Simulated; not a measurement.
Input, command and steps of a relaxation.

```yaml
crystal:
  lattice:
    - [3.9837553315, 0.0, 0.0]
    - [-1.9918776657, 3.4500333196, 0.0]
    - [0.0, 0.0, 5.180134293]
  atoms:
    - { symbol: Ca, position: [0.0, 0.0, 0.0] }
    - { symbol: Si, position: [0.3333333333, 0.6666666667, 0.4141662694] }
    - { symbol: Si, position: [0.6666666667, 0.3333333333, 0.5858337306] }
basis:
  ecutwfc: 420
kpoints:
  mp_grid: { grid: [12, 12, 10] }
hamiltonian:
  xc: pbe
scf:
  occupations: { method: gaussian, width: 0.1 }
output:
  forces: true
  stress: true
  eigenvalues: true
relax:
  adjacent_minimum: "off"
  f_tol: 0.01
  max_steps: 30
  cell: { stress_tol: 0.1, fix: [volume] }
```

```bash
dft run input.yaml --threads 1 --pin off --max-ram 2560MiB --backend cpu --events-out ev --progress --plain --runs-dir out
```

All numbers below come from DFT PBE, scalar-relativistic, plane waves, PAW.

The volume is held at 1.1 times that of the relaxed cell.

Of 4 frames 3 are shown, positions in Å and forces in eV/Å; the SCF threshold varies from step to step. Steps run on the plane waves of an earlier cell, with a Pulay correction in the pressure. The basis is chosen afresh for the last frame, the zero of the energies, and at times for earlier ones too; energy and pressure step there, also at an unchanged geometry.

```xyz
3
Lattice="3.9838 0.0000 0.0000 -1.9919 3.4500 0.0000 0.0000 0.0000 5.1801" Properties=species:S:1:pos:R:3:forces:R:3 pbc="T T T" step=1 free_energy_over_end_meV_per_atom=0.55 pressure_GPa=-4.65
Ca    0.0000    0.0000    0.0000    0.0000    0.0000    0.0000
Si    0.0000    2.3000    2.1454    0.0000    0.0000    0.0311
Si    1.9919    1.1500    3.0347    0.0000    0.0000   -0.0311
3
Lattice="3.9700 0.0000 0.0000 -1.9850 3.4381 0.0000 0.0000 0.0000 5.2161" Properties=species:S:1:pos:R:3:forces:R:3 pbc="T T T" step=2 free_energy_over_end_meV_per_atom=0.06 pressure_GPa=-4.51
Ca    0.0000    0.0000    0.0000    0.0000    0.0000    0.0000
Si    0.0000    2.2921    2.1607    0.0000    0.0000    0.0366
Si    1.9850    1.1460    3.0554    0.0000    0.0000   -0.0366
3
Lattice="3.9671 0.0000 0.0000 -1.9836 3.4356 0.0000 0.0000 0.0000 5.2236" Properties=species:S:1:pos:R:3:forces:R:3 pbc="T T T" step=4 free_energy_over_end_meV_per_atom=0.00 pressure_GPa=-4.45
Ca    0.0000    0.0000    0.0000    0.0000    0.0000    0.0000
Si    0.0000    2.2904    2.1684    0.0000    0.0000   -0.0084
Si    1.9836    1.1452    3.0552    0.0000    0.0000    0.0084
```

It took 27 s on 1 thread of Intel(R) Xeon(R) Platinum 8375C CPU @ 2.90GHz (Ice Lake), on a shared host, peak memory 0.5 GiB.